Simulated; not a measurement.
# PbS with a defect (Cd on a Pb site): a single-point run

Wanted: field gradients for PbS with a defect (Cd on a Pb site).

The COD entry's cell or inner coordinates are ideal or old and differ from later refinements, so a difference from it is no clean test against experiment.

Method: DFT, PBE, plane-wave PAW, default files, scalar-relativistic.

## (1) Starting point

Symmetry: Fm-3m, No. 225, cubic system. The conventional cell has a = 17.794 Å, b = 17.794 Å, c = 17.794 Å, α = 90.00°, β = 90.00°, γ = 90.00°. Around Cd (site symmetry m-3m) lie 6 S at 2.97 Å. Pb (site symmetry mm2) is surrounded by 6 S at 2.97 Å. Around Pb (site symmetry 3m) lie 6 S at 2.97 Å. Around Pb (site symmetry 4mm) lie 6 S at 2.97 Å. Around S (site symmetry 3m) lie 6 Pb at 2.97 Å. S (site symmetry 4mm) has 5 Pb at 2.97 Å and 1 Cd at 2.97 Å in its first shell of neighbours. S (site symmetry mm2) is surrounded by 6 Pb at 2.97 Å. S (site symmetry m-3m) is surrounded by 6 Pb at 2.97 Å.

Coordinates:

```cif
data_structure
_symmetry_space_group_name_H-M 'P 1'
_symmetry_Int_Tables_number 1
_cell_length_a 12.5826
_cell_length_b 12.5826
_cell_length_c 12.5826
_cell_angle_alpha 60.000
_cell_angle_beta 60.000
_cell_angle_gamma 60.000
_cell_volume 1408.63
loop_
_atom_site_label
_atom_site_type_symbol
_atom_site_fract_x
_atom_site_fract_y
_atom_site_fract_z
_atom_site_occupancy
Cd1 Cd 0.00000 0.00000 0.00000 1
Pb1 Pb 0.00000 0.00000 0.33333 1
Pb2 Pb 0.00000 0.00000 0.66667 1
Pb3 Pb 0.00000 0.33333 0.00000 1
Pb4 Pb 0.00000 0.33333 0.33333 1
Pb5 Pb 0.00000 0.33333 0.66667 1
Pb6 Pb 0.00000 0.66667 0.00000 1
Pb7 Pb 0.00000 0.66667 0.33333 1
Pb8 Pb 0.00000 0.66667 0.66667 1
Pb9 Pb 0.33333 0.00000 0.00000 1
Pb10 Pb 0.33333 0.00000 0.33333 1
Pb11 Pb 0.33333 0.00000 0.66667 1
Pb12 Pb 0.33333 0.33333 0.00000 1
Pb13 Pb 0.33333 0.33333 0.33333 1
Pb14 Pb 0.33333 0.33333 0.66667 1
Pb15 Pb 0.33333 0.66667 0.00000 1
Pb16 Pb 0.33333 0.66667 0.33333 1
Pb17 Pb 0.33333 0.66667 0.66667 1
Pb18 Pb 0.66667 0.00000 0.00000 1
Pb19 Pb 0.66667 0.00000 0.33333 1
Pb20 Pb 0.66667 0.00000 0.66667 1
Pb21 Pb 0.66667 0.33333 0.00000 1
Pb22 Pb 0.66667 0.33333 0.33333 1
Pb23 Pb 0.66667 0.33333 0.66667 1
Pb24 Pb 0.66667 0.66667 0.00000 1
Pb25 Pb 0.66667 0.66667 0.33333 1
Pb26 Pb 0.66667 0.66667 0.66667 1
S1 S 0.16667 0.16667 0.16667 1
S2 S 0.16667 0.16667 0.50000 1
S3 S 0.16667 0.16667 0.83333 1
S4 S 0.16667 0.50000 0.16667 1
S5 S 0.16667 0.50000 0.50000 1
S6 S 0.16667 0.50000 0.83333 1
S7 S 0.16667 0.83333 0.16667 1
S8 S 0.16667 0.83333 0.50000 1
S9 S 0.16667 0.83333 0.83333 1
S10 S 0.50000 0.16667 0.16667 1
S11 S 0.50000 0.16667 0.50000 1
S12 S 0.50000 0.16667 0.83333 1
S13 S 0.50000 0.50000 0.16667 1
S14 S 0.50000 0.50000 0.50000 1
S15 S 0.50000 0.50000 0.83333 1
S16 S 0.50000 0.83333 0.16667 1
S17 S 0.50000 0.83333 0.50000 1
S18 S 0.50000 0.83333 0.83333 1
S19 S 0.83333 0.16667 0.16667 1
S20 S 0.83333 0.16667 0.50000 1
S21 S 0.83333 0.16667 0.83333 1
S22 S 0.83333 0.50000 0.16667 1
S23 S 0.83333 0.50000 0.50000 1
S24 S 0.83333 0.50000 0.83333 1
S25 S 0.83333 0.83333 0.16667 1
S26 S 0.83333 0.83333 0.50000 1
S27 S 0.83333 0.83333 0.83333 1
```

## (2) Running it

input.yaml

```yaml
crystal:
  lattice:
    - [0.0, 8.89725, 8.89725]
    - [8.89725, 0.0, 8.89725]
    - [8.89725, 8.89725, 0.0]
  atoms:
    - { symbol: Cd, position: [0.0, 0.0, 0.0] }
    - { symbol: Pb, position: [0.0, 0.0, 0.3333333333] }
    - { symbol: Pb, position: [0.0, 0.0, 0.6666666667] }
    - { symbol: Pb, position: [0.0, 0.3333333333, 0.0] }
    - { symbol: Pb, position: [0.0, 0.3333333333, 0.3333333333] }
    - { symbol: Pb, position: [0.0, 0.3333333333, 0.6666666667] }
    - { symbol: Pb, position: [0.0, 0.6666666667, 0.0] }
    - { symbol: Pb, position: [0.0, 0.6666666667, 0.3333333333] }
    - { symbol: Pb, position: [0.0, 0.6666666667, 0.6666666667] }
    - { symbol: Pb, position: [0.3333333333, 0.0, 0.0] }
    - { symbol: Pb, position: [0.3333333333, 0.0, 0.3333333333] }
    - { symbol: Pb, position: [0.3333333333, 0.0, 0.6666666667] }
    - { symbol: Pb, position: [0.3333333333, 0.3333333333, 0.0] }
    - { symbol: Pb, position: [0.3333333333, 0.3333333333, 0.3333333333] }
    - { symbol: Pb, position: [0.3333333333, 0.3333333333, 0.6666666667] }
    - { symbol: Pb, position: [0.3333333333, 0.6666666667, 0.0] }
    - { symbol: Pb, position: [0.3333333333, 0.6666666667, 0.3333333333] }
    - { symbol: Pb, position: [0.3333333333, 0.6666666667, 0.6666666667] }
    - { symbol: Pb, position: [0.6666666667, 0.0, 0.0] }
    - { symbol: Pb, position: [0.6666666667, 0.0, 0.3333333333] }
    - { symbol: Pb, position: [0.6666666667, 0.0, 0.6666666667] }
    - { symbol: Pb, position: [0.6666666667, 0.3333333333, 0.0] }
    - { symbol: Pb, position: [0.6666666667, 0.3333333333, 0.3333333333] }
    - { symbol: Pb, position: [0.6666666667, 0.3333333333, 0.6666666667] }
    - { symbol: Pb, position: [0.6666666667, 0.6666666667, 0.0] }
    - { symbol: Pb, position: [0.6666666667, 0.6666666667, 0.3333333333] }
    - { symbol: Pb, position: [0.6666666667, 0.6666666667, 0.6666666667] }
    - { symbol: S, position: [0.1666666667, 0.1666666667, 0.1666666667] }
    - { symbol: S, position: [0.1666666667, 0.1666666667, 0.5] }
    - { symbol: S, position: [0.1666666667, 0.1666666667, 0.8333333333] }
    - { symbol: S, position: [0.1666666667, 0.5, 0.1666666667] }
    - { symbol: S, position: [0.1666666667, 0.5, 0.5] }
    - { symbol: S, position: [0.1666666667, 0.5, 0.8333333333] }
    - { symbol: S, position: [0.1666666667, 0.8333333333, 0.1666666667] }
    - { symbol: S, position: [0.1666666667, 0.8333333333, 0.5] }
    - { symbol: S, position: [0.1666666667, 0.8333333333, 0.8333333333] }
    - { symbol: S, position: [0.5, 0.1666666667, 0.1666666667] }
    - { symbol: S, position: [0.5, 0.1666666667, 0.5] }
    - { symbol: S, position: [0.5, 0.1666666667, 0.8333333333] }
    - { symbol: S, position: [0.5, 0.5, 0.1666666667] }
    - { symbol: S, position: [0.5, 0.5, 0.5] }
    - { symbol: S, position: [0.5, 0.5, 0.8333333333] }
    - { symbol: S, position: [0.5, 0.8333333333, 0.1666666667] }
    - { symbol: S, position: [0.5, 0.8333333333, 0.5] }
    - { symbol: S, position: [0.5, 0.8333333333, 0.8333333333] }
    - { symbol: S, position: [0.8333333333, 0.1666666667, 0.1666666667] }
    - { symbol: S, position: [0.8333333333, 0.1666666667, 0.5] }
    - { symbol: S, position: [0.8333333333, 0.1666666667, 0.8333333333] }
    - { symbol: S, position: [0.8333333333, 0.5, 0.1666666667] }
    - { symbol: S, position: [0.8333333333, 0.5, 0.5] }
    - { symbol: S, position: [0.8333333333, 0.5, 0.8333333333] }
    - { symbol: S, position: [0.8333333333, 0.8333333333, 0.1666666667] }
    - { symbol: S, position: [0.8333333333, 0.8333333333, 0.5] }
    - { symbol: S, position: [0.8333333333, 0.8333333333, 0.8333333333] }
kpoints:
  mp_grid: { grid: [2, 2, 2] }
scf:
  occupations: { method: fermi_dirac, width: 0.01 }
  max_iter: 100
hamiltonian:
  xc: pbe
  pseudopotentials: { kind: paw }
output:
  forces: true
  stress: true
  populations: true
  efg: { quadrupole_moments_barn: { S: -0.0694 }, contact_densities: true }
basis:
  ecutwfc: "50 eV"
```

Run with:

```bash
> dft run input.yaml --threads 4 --pin off --max-ram 8192MiB --backend cpu --events-out ev --progress --plain --runs-dir out
```

What happens when this is run?

The run converged and reported no error, with warnings (cutoff below recommended, gradients without spin orbit). It gives a pressure of -94 GPa, which is large.

Look at the input: basis.ecutwfc is 50 eV. With so few plane waves the basis is incomplete by a wide margin. The potentials' recommended cutoff is 420 eV.

To check: delete basis.ecutwfc (the default then holds).

Of two timed runs behind this (inputs of 54 atoms), the shorter took 22 s of wall time and the longer 66 s, on 4 threads of Arm Neoverse V1. The hosts were shared with other jobs. The program was a development build.
